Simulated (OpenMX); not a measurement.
# Ti (P6_3/mmc) in OpenMX: a series of runs

The runs below take Ti through single point, with PBE.

Program: OpenMX 3.8.5. These are calculated values, not measurements. Logs are shortened: lines on timing, memory, paths and dates and some standing lists are left out, and cuts for length are marked.

## 1. Starting point

Symmetry: P6_3/mmc, No. 194, hexagonal system. Conventional cell: a = 2.950 Å, b = 2.950 Å, c = 4.680 Å, α = 90.00°, β = 90.00°, γ = 120.00°. Ti (site symmetry -6m2) has 12 Ti at 2.89 to 2.95 Å as nearest neighbours.

## 2. Single point, PBE

The input, Ti.dat:

```
System.CurrrentDirectory             ./
System.Name                          Ti
DATA.PATH                            ./DFT_DATA13
level.of.stdout                      1
level.of.fileout                     0
Species.Number                       1
<Definition.of.Atomic.Species
  Ti  Ti7.0-s2p2d1           Ti_PBE13
Definition.of.Atomic.Species>

Atoms.Number                         2
Atoms.SpeciesAndCoordinates.Unit     FRAC
<Atoms.SpeciesAndCoordinates
    1  Ti    0.6666666667    0.3333333333    0.7500000000   6.000  6.000
    2  Ti    0.3333333333    0.6666666667    0.2500000000   6.000  6.000
Atoms.SpeciesAndCoordinates>

Atoms.UnitVectors.Unit               Ang
<Atoms.UnitVectors
     2.9500000000    0.0000000000    0.0000000000
    -1.4750000000    2.5547749412    0.0000000000
     0.0000000000    0.0000000000    4.6800000000
Atoms.UnitVectors>

scf.XcType                           GGA-PBE
scf.SpinPolarization                 off
scf.ElectronicTemperature            580.226
scf.energycutoff                     560.0
scf.maxIter                          100
scf.EigenvalueSolver                 band
scf.Kgrid                            7 7 5
scf.Mixing.Type                      rmm-diisk
scf.Init.Mixing.Weight               0.05
scf.Min.Mixing.Weight                0.001
scf.Max.Mixing.Weight                0.3
scf.Mixing.History                   25
scf.Mixing.StartPulay                8
scf.criterion                        1.0e-8
scf.stress.tensor                    on
MD.Type                              nomd
```

Potentials or basis: OpenMX 2013 PBE set, Ti7.0-s2p2d1, grid cutoff 560 Ry.

Run with:

```sh
> openmx Ti.dat -nt 1 > Ti.std
```

Ti.out:

```text
Required cutoff energy (Ryd) for 3D-grids = 560.0000
      Used cutoff energy (Ryd) for 3D-grids = 548.7844, 548.7844, 516.8569
  Num. of grids of a-, b-, and c-axes = 36, 36, 64

  Num.Grid1.    36
  Num.Grid2.    36
  Num.Grid3.    64

  Cell_Volume =    238.021958338136 (Bohr^3)
  GridVol     =      0.002869670601 (Bohr^3)
  Cell vectors (bohr) of the grid cell (gtv)
    gtv_a =  0.154852546286,  0.000000000000,  0.000000000000
    gtv_b = -0.077426273143,  0.134106238927,  0.000000000000
    gtv_c =  0.000000000000,  0.000000000000,  0.138186212915
    |gtv_a| =  0.154852546286
    |gtv_b| =  0.154852546288
    |gtv_c| =  0.138186212915

***********************************************************

***********************************************************
                  SCF history at MD= 1
***********************************************************

   SCF=   1  NormRD=  1.000000000000  Uele= -28.362977561216
   SCF=   2  NormRD=  1.259131322904  Uele= -28.449761747263
   SCF=   3  NormRD=  1.221352983895  Uele= -28.476224869075
   SCF=   4  NormRD=  0.655379271646  Uele= -28.874708173599
   SCF=   5  NormRD=  0.364404032221  Uele= -29.074930249114
   SCF=   6  NormRD=  0.215471695938  Uele= -29.173295528466
   SCF=   7  NormRD=  0.136555389209  Uele= -29.220769128487
   SCF=   8  NormRD=  0.091408598487  Uele= -29.243397414767
   SCF=   9  NormRD=  0.012008036362  Uele= -29.259553796380
   SCF=  10  NormRD=  0.001032469262  Uele= -29.262903883151
   SCF=  11  NormRD=  0.000033449085  Uele= -29.262811081968
   SCF=  12  NormRD=  0.000006402588  Uele= -29.262819790096
   SCF=  13  NormRD=  0.000060704015  Uele= -29.262819671138
   SCF=  14  NormRD=  0.000000450484  Uele= -29.262819669552

***********************************************************
        Total energy (Hartree) at MD = 1
***********************************************************

  Uele.        -29.262819669552

  Ukin.         47.407225905038
  UH0.       -1459.037521375614
  UH1.           0.011548918006
  Una.         -67.922799083872
  Unl.          11.625614703838
  Uxc0.         -8.541409570691
  Uxc1.         -8.541409570691
  Ucore.      1366.396036761947
  Uhub.          0.000000000000
  Ucs.           0.000000000000
  Uzs.           0.000000000000
  Uzo.           0.000000000000
  Uef.           0.000000000000
  UvdW           0.000000000000
  Utot.       -118.602713312041

  Note:
[... 19 lines left out ...]
  (see also PRB 72, 045121(2005) for the energy contributions)

  Chemical potential (Hartree)      -0.237144324419

***********************************************************
           Eigenvalues (Hartree) of SCF KS-eq.
***********************************************************

   Chemical Potential (Hatree) =  -0.23714432441873
   Number of States            =  24.00000000000007
   Eigenvalues
              Up-spin           Down-spin

   kloop=0
   k1=  -0.42857 k2=  -0.42857 k3=  -0.40000

    1   -2.33454226769167  -2.33454226769167
    2   -2.33423898251397  -2.33423898251397
    3   -1.47282857699830  -1.47282857699830
    4   -1.47147539172282  -1.47147539172282
    5   -1.46180789018470  -1.46180789018470
    6   -1.45981611404300  -1.45981611404300
[... 12 lines left out ...]
   19   -0.07403037666412  -0.07403037666412
   20   -0.05375108049658  -0.05375108049658
   [... 6 higher levels ...]

   kloop=1
   k1=  -0.42857 k2=  -0.42857 k3=  -0.20000

    1   -2.33482688576341  -2.33482688576341
    2   -2.33402133348161  -2.33402133348161
    3   -1.47169892219052  -1.47169892219052
    4   -1.46837207048246  -1.46837207048246
    5   -1.46404484841769  -1.46404484841769
    6   -1.46018504122088  -1.46018504122088
[... 12 lines left out ...]
   19   -0.07437529304526  -0.07437529304526
   20   -0.03327546162936  -0.03327546162936
   [... 6 higher levels ...]

   [... 120 further k-points ...]

   kloop=122
   k1=   0.00000 k2=  -0.00000 k3=   0.00000

    1   -2.34002837229454  -2.34002837229454
    2   -2.33457207461639  -2.33457207461639
    3   -1.47584481795989  -1.47584481795989
    4   -1.45454248370677  -1.45454248370677
    5   -1.45448130170098  -1.45448130170098
    6   -1.45335043005754  -1.45335043005754
[... 12 lines left out ...]
   19   -0.12943155606814  -0.12943155606814
   20   -0.12933954520471  -0.12933954520471
   [... 6 higher levels ...]

***********************************************************
                   Mulliken populations
***********************************************************

  Total spin moment (muB)   0.000000000

                    Up spin      Down spin     Sum           Diff
      1   Ti      5.999999955  5.999999955  11.999999911   0.000000000
      2   Ti      6.000000045  6.000000045  12.000000089   0.000000000

 Sum of MulP: up   =    12.00000 down          =    12.00000
              total=    24.00000 ideal(neutral)=    24.00000

  Decomposed Mulliken populations

    1   Ti          Up spin      Down spin     Sum           Diff
            multiple
  s           0    0.989797307  0.989797307   1.979594614   0.000000000
   sum over m      0.989797307  0.989797307   1.979594614   0.000000000
  s           1    0.355592630  0.355592630   0.711185261   0.000000000
   sum over m      0.355592630  0.355592630   0.711185261   0.000000000
   sum over m+mul  1.345389937  1.345389937   2.690779874   0.000000000
  px          0    0.984919339  0.984919339   1.969838679   0.000000000
  py          0    0.984937181  0.984937181   1.969874362   0.000000000
  pz          0    0.984830037  0.984830037   1.969660075   0.000000000
   sum over m      2.954686558  2.954686558   5.909373116   0.000000000
  px          1    0.071086244  0.071086244   0.142172488   0.000000000
  py          1    0.071141149  0.071141149   0.142282298   0.000000000
  pz          1    0.069085498  0.069085498   0.138170996   0.000000000
   sum over m      0.211312891  0.211312891   0.422625782   0.000000000
   sum over m+mul  3.165999449  3.165999449   6.331998897   0.000000000
  d3z^2-r^2   0    0.333009647  0.333009647   0.666019295   0.000000000
  dx^2-y^2    0    0.312665760  0.312665760   0.625331519   0.000000000
  dxy         0    0.313721691  0.313721691   0.627443383   0.000000000
  dxz         0    0.264682947  0.264682947   0.529365893   0.000000000
  dyz         0    0.264530525  0.264530525   0.529061049   0.000000000
   sum over m      1.488610570  1.488610570   2.977221139   0.000000000
   sum over m+mul  1.488610570  1.488610570   2.977221139   0.000000000

    2   Ti          Up spin      Down spin     Sum           Diff
            multiple
  s           0    0.989797307  0.989797307   1.979594613   0.000000000
   sum over m      0.989797307  0.989797307   1.979594613   0.000000000
  s           1    0.355592635  0.355592635   0.711185271   0.000000000
   sum over m      0.355592635  0.355592635   0.711185271   0.000000000
   sum over m+mul  1.345389942  1.345389942   2.690779884   0.000000000
  px          0    0.984919339  0.984919339   1.969838678   0.000000000
  py          0    0.984937181  0.984937181   1.969874361   0.000000000
  pz          0    0.984830037  0.984830037   1.969660074   0.000000000
   sum over m      2.954686557  2.954686557   5.909373114   0.000000000
  px          1    0.071086247  0.071086247   0.142172493   0.000000000
  py          1    0.071141152  0.071141152   0.142282303   0.000000000
  pz          1    0.069085501  0.069085501   0.138171002   0.000000000
   sum over m      0.211312899  0.211312899   0.422625798   0.000000000
   sum over m+mul  3.165999456  3.165999456   6.331998912   0.000000000
  d3z^2-r^2   0    0.333009667  0.333009667   0.666019335   0.000000000
  dx^2-y^2    0    0.312665775  0.312665775   0.625331551   0.000000000
  dxy         0    0.313721707  0.313721707   0.627443414   0.000000000
  dxz         0    0.264682959  0.264682959   0.529365919   0.000000000
  dyz         0    0.264530537  0.264530537   0.529061075   0.000000000
   sum over m      1.488610647  1.488610647   2.977221293   0.000000000
   sum over m+mul  1.488610647  1.488610647   2.977221293   0.000000000

***********************************************************
       xyz-coordinates (Ang) and forces (Hartree/Bohr)
***********************************************************

<coordinates.forces
  2
    1    Ti     1.47500   0.85159   3.51000   0.000049097568 -0.000496682145 -0.000000003974
    2    Ti    -0.00000   1.70318   1.17000  -0.000049097571  0.000496682147  0.000000003974
coordinates.forces>

***********************************************************
       Fractional coordinates of the final structure
***********************************************************

     1     Ti     0.66666666670000   0.33333333330000   0.75000000000000
     2     Ti     0.33333333330000   0.66666666670000   0.25000000000000
```

It took 71 s on 1 thread of Intel Xeon 6975P-C (Granite Rapids), shared host; peak memory 0.8 GiB.

What came out:

* Free energy: -3227.3692 eV
* Pressure: -4.8 GPa
* Largest force: 0.026 eV/Å
* Band gap on the k mesh: none (metal or under the smearing width)

Forces on the atoms (eV/Å):
```
Ti   0.003 -0.026  0.000
Ti  -0.003  0.026  0.000
```

Caveat: the transition metal has a single d function, too few for pressures, volumes and moments; the basis of atomic orbitals isn't converged, which shifts pressures, moduli and gaps.

(Continued in part 2 of 2.)
